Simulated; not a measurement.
CaSi: computed properties

All numbers below come from DFT PBEsol, scalar-relativistic, plane waves, PAW.

Settings: cutoff 420 eV, Γ-centred mesh 10×10×12 on the computed 4-atom cell, Gaussian smearing of 0.10 eV; no spin polarisation.

The structure is relaxed at this level of theory with its symmetry kept. Whether it is the stable form of this composition wasn't checked.

Space group Cmcm (No. 63). a = 4.473 Å, b = 10.660 Å, c = 3.862 Å, α = 90.00°, β = 90.00°, γ = 90.00°
| atom | site | symmetry | x | y | z |
| --- | --- | --- | --- | --- | --- |
| Ca | 4c | m2m | 0.0000 | 0.3605 | 0.7500 |
| Si | 4c | m2m | 0.0000 | 0.0692 | 0.7500 |

| Quantity | Value |
| --- | --- |
| Space group | Cmcm (No. 63) |
| Volume per atom | 23.02 Å³ |
| Formation energy from the elements' standard states (uncorrected) | -0.587 eV/atom |
| Kohn–Sham band gap | none (metal) |
| Density of states at the Fermi level | 1.79 states/eV per cell |
| Bulk modulus | 56 GPa |
| Its pressure derivative | 4.3 |
| Bader charges (e) | Ca (2 in the cell) 1.24, Si (2 in the cell) -1.24 |

Timing: 8 of the runs behind this took 0.71 s to 1.8 min of wall time each (median 82 s), on 1 to 4 threads of Arm Neoverse V1 or Arm Neoverse V2 (where recorded). Some hosts were shared, and the program was a development build.
